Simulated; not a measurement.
The system is GaAs.

```
As Ga
1.0
     3.99359    0.00000    0.00000
    -1.99680    3.45855    0.00000
     0.00000    0.00000    6.58611
As Ga
2 2
Direct
  0.66667 0.33333 0.87402
  0.33333 0.66667 0.37402
  0.66667 0.33333 0.49998
  0.33333 0.66667 0.99998
```

Measurements of this composition are mostly on another form, of space group No. 216.

| Property | Result |
| --- | --- |
| Program | unnamed code |
| Task | single point |
| Functional | PBE |
| Potentials or basis | all-electron LAPW, scalar-relativistic |
| Cutoff | 315 eV (chosen from the basis error) |
| Basis error allowed | 0.001 eV/atom |
| k mesh | 8 × 8 × 4 |
| Occupations | fermi-dirac, width 0.05 eV |
| Spin | no spin polarisation |

On this cell: pressure 2.7 GPa; largest force 0.014 eV/Å; band gap on the k mesh 0.47 eV, direct.

The same run follows on a disturbed copy (atoms moved at random, drawn with an rms of 0.05 Å):

```
CELL_PARAMETERS angstrom
3.99359 0.00000 0.00000
-1.99680 3.45855 0.00000
0.00000 0.00000 6.58611
ATOMIC_POSITIONS crystal
As 0.66864 0.34380 0.87142
As 0.31876 0.66348 0.37364
Ga 0.67061 0.33111 0.49952
Ga 0.33637 0.66425 0.00664
```

Task: What changes?

Result: The energy moves by +13.0 meV/atom; pressure 2.9 GPa; largest force 0.715 eV/Å; band gap on the k mesh 0.33 eV, direct.

Forces on the atoms (eV/Å):
```
As   0.284 -0.371  0.304
As   0.674  0.087  0.198
Ga  -0.659 -0.060  0.049
Ga  -0.299  0.344 -0.551
```

Stress tensor (GPa, compression positive):
```
 3.07  0.57 -0.97
 0.57  1.89  0.27
-0.97  0.27  3.63
```

A k mesh can miss the band edges.

Time and hardware: of two timed runs behind this (PBE single point; inputs of 4 atoms), the shorter took 39 s of wall time and the longer 3 min, on 2 threads of Intel Xeon Platinum 8259CL (Skylake/Cascade Lake). Launch command: `dft run input.yaml --threads 2 --pin off --max-ram 5120MiB --backend cpu --events-out ev --progress --plain --runs-dir out`. The hosts were shared, so the times are rough. The program was a development build.
